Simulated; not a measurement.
Method: DFT PBE, scalar-relativistic, plane waves, PAW. Settings: cutoff 420 eV, Γ-centred meshes spaced at most about 0.3 Å⁻¹, and about 0.25 Å⁻¹ or finer for metals (2π included), Gaussian smearing. No spin polarisation.

These are static total energies at zero pressure.

Two relaxed structures of BaGe3:

A.

```yaml
crystal:
  lattice:
    - [4.63879, 0.00000, 0.00000]
    - [0.00000, 4.63879, 0.00000]
    - [0.00000, 0.00000, 4.63879]
  atoms:
    - { symbol: Ba, position: [0.00000, 0.00000, 0.00000] }
    - { symbol: Ge, position: [0.00000, 0.50000, 0.50000] }
    - { symbol: Ge, position: [0.50000, 0.00000, 0.50000] }
    - { symbol: Ge, position: [0.50000, 0.50000, 0.00000] }
```

B.

```yaml
crystal:
  lattice:
    - [6.92667, 0.00000, 0.00000]
    - [-3.46333, 5.99867, 0.00000]
    - [0.00000, 0.00000, 4.99576]
  atoms:
    - { symbol: Ba, position: [0.66667, 0.33333, 0.25000] }
    - { symbol: Ba, position: [0.33333, 0.66667, 0.75000] }
    - { symbol: Ge, position: [0.87200, 0.74401, 0.75000] }
    - { symbol: Ge, position: [0.25599, 0.12800, 0.75000] }
    - { symbol: Ge, position: [0.87200, 0.12800, 0.75000] }
    - { symbol: Ge, position: [0.12800, 0.25599, 0.25000] }
    - { symbol: Ge, position: [0.74401, 0.87200, 0.25000] }
    - { symbol: Ge, position: [0.12800, 0.87200, 0.25000] }
```

**Question.** Which form is favoured at zero pressure, and by what margin per atom?

**Answer.** B is lower, by 0.33 eV/atom. A has the Cu3Au (L1_2) type, space group Pm-3m (No. 221), 25.0 Å³/atom and no gap on its mesh; B has the Ni3Sn (D0_19) type, space group P6_3/mmc (No. 194), 25.9 Å³/atom and no gap. The lower one is the more open, so pressure narrows the difference. In A, Ba is surrounded by 12 Ge at 3.28 Å; around Ge lie 4 Ba at 3.28 Å and 8 Ge at 3.28 Å. In B, Ba has 12 Ge at 3.49–3.51 Å; around Ge lie 2 Ge at 2.66 Å, 4 Ge at 2.93 Å and 4 Ba at 3.49–3.51 Å. Origin: A, invented; B, reached from a Materials Project cell.

Cells relaxed within their symmetry can be saddle points.
